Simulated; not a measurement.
Write the native input for the program that does the following.

- Task: band structure
- Functional: PBE
- Potentials or basis: built-in PAW
- Cutoff: 420 eV (not typed: the program's choice for these potentials)
- k mesh: 6 × 6 × 7
- Occupations: fermi-dirac, width 0.05 eV
- Spin: no spin polarisation
- Path: [["G", "X", "M", "G", "Z", "R", "A", "Z"], ["X", "R"], ["M", "A"]]
- Points for each segment of the path: 14

The system is LaN.

```xyz
4
Lattice="4.4585 0.0000 0.0000 0.0000 4.4585 0.0000 0.0000 0.0000 3.7561" Properties=species:S:1:pos:R:3 pbc="T T T"
La    0.0000    2.2292    2.7739
La    2.2292    0.0000    0.9822
N     0.0000    0.0000    0.0000
N     2.2292    2.2292    0.0000
```

The cell comes from a database or a generator and needn't be the stable form of this composition.

The input as run:

input.yaml

```yaml
crystal:
  lattice:
    - [4.458485, 0.0, 0.0]
    - [0.0, 4.458485, 0.0]
    - [0.0, 0.0, 3.756109]
  atoms:
    - { symbol: La, position: [0.0, 0.5, 0.73851] }
    - { symbol: La, position: [0.5, 0.0, 0.26149] }
    - { symbol: "N", position: [0.0, 0.0, 0.0] }
    - { symbol: "N", position: [0.5, 0.5, 0.0] }
hamiltonian:
  xc: pbe
  pseudopotentials: { kind: paw }
kpoints:
  mp_grid: { grid: [6, 6, 7] }
  band_path:
    path:
      - [[0.0, 0.0, 0.0], [0.0, 0.5, 0.0], [0.5, 0.5, 0.0], [0.0, 0.0, 0.0], [0.0, 0.0, 0.5], [0.0, 0.5, 0.5], [0.5, 0.5, 0.5], [0.0, 0.0, 0.5]]
      - [[0.0, 0.5, 0.0], [0.0, 0.5, 0.5]]
      - [[0.5, 0.5, 0.0], [0.5, 0.5, 0.5]]
    npoints: 14
scf:
  occupations: { method: fermi_dirac, width: 0.05 }
  n_extra_bands: 10
output:
  forces: true
  stress: true
  eigenvalues: true
  fatbands: false
```

Potentials or basis: built-in PAW.

Command:

```sh
$ dft run input.yaml --threads 2 --pin off --max-ram 5632MiB --backend cpu --events-out ev --progress --plain --runs-dir out
```

Results of the run:

```yaml
Pressure: 0.0 GPa
Largest_force: 0.021 eV/Å
Band_gap_on_the_k_mesh: 1.69 eV, indirect (least direct gap 1.96 eV)
Band_gap_along_the_path: 1.67 eV, indirect (least direct gap 1.96 eV)
```

Caveat: spin-orbit coupling is left out, which moves the levels of the heavy elements.

Wall time 8 s on 2 threads of Intel(R) Xeon(R) Processor @ 2.70GHz, on a shared host, peak memory 0.41 GiB.
